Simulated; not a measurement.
Runs of the program on WS2. The cell holds a slab with vacuum, 3 atoms: a = 3.184 Å, b = 3.184 Å, c = 16.951 Å, α = 90.00°, β = 90.00°, γ = 120.00°.

| task | level | cell | cutoff (eV) | gap on the mesh (eV) | largest force (eV/Å) |
| --- | --- | --- | --- | --- | --- |
| relaxation of cell and atoms | PBEsol | relaxed to 10 GPa | - | 0.99 | - |
| band structure | LDA | as given | 260 | (d) | (a) |
| relaxation of cell and atoms | PBEsol | relaxed to 5 GPa | - | 1.21 | - |
| band structure | r2SCAN | as given | 259 | (b) | 0.02 |
| band structure | PBEsol | as given | 259 | 1.99 | 0.12 |
| relaxation of cell and atoms | PBEsol | relaxed | - | 2.24 | - |
| relaxation of cell and atoms | PBEsol | relaxed to 20 GPa | - | 0.71 | - |
| relaxation of cell and atoms | PBEsol | relaxed to 30 GPa | - | (c) | - |

Alike in all rows: potentials or basis all-electron LAPW, scalar-relativistic; no spin polarisation; k mesh 10 × 10 × 2; smearing fermi-dirac 0.05 eV; basis error allowed 0.002 eV/atom.

**Question.** Fill in the values left out.

**Answer.** (a) 0.40; (b) 2.09; (c) 0.51; (d) 1.98.

Caveats: spin-orbit coupling is left out, which moves the levels of the heavy elements.

A k mesh can miss the band edges, and the runs leave out spin-orbit coupling on W.

The runs don't all hold the same shells in valence.

Wall time of the runs with 3 atoms in the input: LDA band structure, 51 s; PBEsol band structure, 52 s; r2SCAN band structure, 60 s; PBEsol cell relaxation (5 runs), 52 s to 5.1 min each. They ran on 2 threads of Arm Neoverse V2 or Intel Xeon 6975P-C (Granite Rapids). This isn't a like-for-like benchmark. The hosts were shared, and the program was a development build.
